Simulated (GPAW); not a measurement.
The system is CuCl2.

```
Cu Cl
1.0
     4.52065    0.00000    0.00000
     0.00000    4.52065    0.00000
     0.00000    0.00000    4.31771
Cu Cl
1 2
Direct
  0.00000 0.00000 0.00000
  0.00000 0.50000 0.00000
  0.50000 0.00000 0.00000
```

Measurements of this composition are mostly on another form, of space group No. 12.

```yaml
Program: GPAW 26.7.0
Task: relaxation of cell and atoms
Functional: PBEsol
Dispersion: D3(BJ)
Potentials_or_basis: PAW data sets generated in the run's folder for this functional
Cutoff: 600 eV
Basis: pw
k_mesh: 5 × 5 × 5
Occupations: fermi-dirac, width 0.05 eV
Spin: no spin polarisation
```

At the start: pressure -2.2 GPa; volume 29.41 Å³/atom.

Where does the relaxation end?

Over 11 steps the energy falls by 27.8 meV/atom and the volume is 23.72 Å³/atom (-19.3 %); space group P4/mmm (No. 123, to 0.05 Å).

Step by step:
| step | energy change (eV) | largest force (eV/Å) | pressure (GPa) | volume (Å³) |
| --- | --- | --- | --- | --- |
| 1 | 0.0000 | 0.0000 | -2.21 | 88.24 |
| 2 | -0.0075 | 0.0000 | -1.97 | 87.73 |
| 3 | -0.0297 | 0.0000 | -0.06 | 84.23 |
| 4 | -0.0304 | 0.0000 | -0.22 | 84.41 |
| 5 | -0.0320 | 0.0000 | -0.46 | 84.46 |
| 6 | -0.0365 | 0.0000 | -0.90 | 83.95 |
| 7 | -0.0461 | 0.0000 | -1.52 | 81.75 |
| 8 | -0.0591 | 0.0000 | -2.06 | 77.12 |
| 9 | -0.0679 | 0.0000 | -1.70 | 72.49 |
| 10 | -0.0807 | 0.0000 | -0.66 | 71.37 |
| 11 | -0.0835 | 0.0000 | 0.03 | 71.17 |

Final structure:
```cif
data_structure
_symmetry_space_group_name_H-M 'P 1'
_symmetry_Int_Tables_number 1
_cell_length_a 4.4376
_cell_length_b 4.4376
_cell_length_c 3.6143
_cell_angle_alpha 90.000
_cell_angle_beta 90.000
_cell_angle_gamma 90.000
_cell_volume 71.17
loop_
_atom_site_label
_atom_site_type_symbol
_atom_site_fract_x
_atom_site_fract_y
_atom_site_fract_z
_atom_site_occupancy
Cu1 Cu 0.00000 0.00000 0.00000 1
Cl1 Cl 0.00000 0.50000 0.00000 1
Cl2 Cl 0.50000 0.00000 0.00000 1
```

Caveat: with this Cu data set, volumes or pressures lay over 1.5 % or 2 GPa off other programs in two to four cells of ten; the real-space grid changes only in steps as the cell moves; the volume moved by over 15 % at a fixed basis, so the end points are rough; an odd number of electrons without spin polarisation forces a metal; a magnetic or distorted state may lie lower; the run has no spin polarisation.

Time and hardware: the PBEsol+D3(BJ) cell relaxation behind this (3 atoms in its input) took 4.5 min (wall time) on one thread of Arm Neoverse V1. The host was shared, so the time is rough.
